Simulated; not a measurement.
**Ba2YRuO6: the relaxed cell by functional**

The starting cell is an entry of the Crystallography Open Database (1989):

```
CELL_PARAMETERS angstrom
0.00000 4.16950 4.16950
4.16950 0.00000 4.16950
4.16950 4.16950 0.00000
ATOMIC_POSITIONS crystal
Ba 0.25000 0.25000 0.25000
Ba 0.75000 0.75000 0.75000
Y 0.00000 0.00000 0.00000
Ru 0.50000 0.50000 0.50000
O 0.73430 0.26570 0.26570
O 0.26570 0.73430 0.26570
O 0.26570 0.73430 0.73430
O 0.73430 0.26570 0.73430
O 0.26570 0.26570 0.73430
O 0.73430 0.73430 0.26570
```

Atoms and cell were relaxed at zero pressure with plane-wave PAW DFT (one set of PAW datasets, made under PBE, for all functionals; 420 eV, r2SCAN 500 eV; 7×7×7 Γ-centred mesh, fermi-dirac occupations of width 0.100 eV; no spin polarisation, no spin-orbit coupling, no dispersion correction), keeping the symmetry (Fm-3m, No. 225).

What cells do LDA, PBEsol, PBE, r2SCAN give?

The relaxed conventional cells:

```csv
functional,a (Å),volume (Å³/atom)
LDA,8.204,13.80
PBEsol,8.279,14.18
PBE,8.389,14.76
r2SCAN,8.338,14.49
the entry,8.339,14.50
```

LDA gives the smallest volume and PBE the largest, 6.9 % more, the usual order, since LDA overbinds and PBE's gradient terms loosen the lattice. Against the entry's volume: LDA -4.8 %, PBEsol -2.2 %, PBE +1.8 %, r2SCAN -0.0 %; r2SCAN comes nearest.

Caveats: each relaxation keeps the start's symmetry, so a distorted cell may lie lower; computed cells are at 0 K with fixed nuclei, while the entry holds thermal expansion, often some tenths of a per cent in volume and more in soft crystals; no spin was allowed, so a state with moments may lie lower.

Timing: 5 timed runs behind this (inputs of 10 atoms) took 11 to 22 s of wall time each (median 14 s), on 4 threads of Intel Xeon 6975P-C (Granite Rapids). Launch command: `dft run input.yaml --threads 4 --pin off --max-ram 10240MiB --backend cpu --events-out ev --progress --plain --runs-dir out`. The hosts were shared with other jobs. The program was a development build.
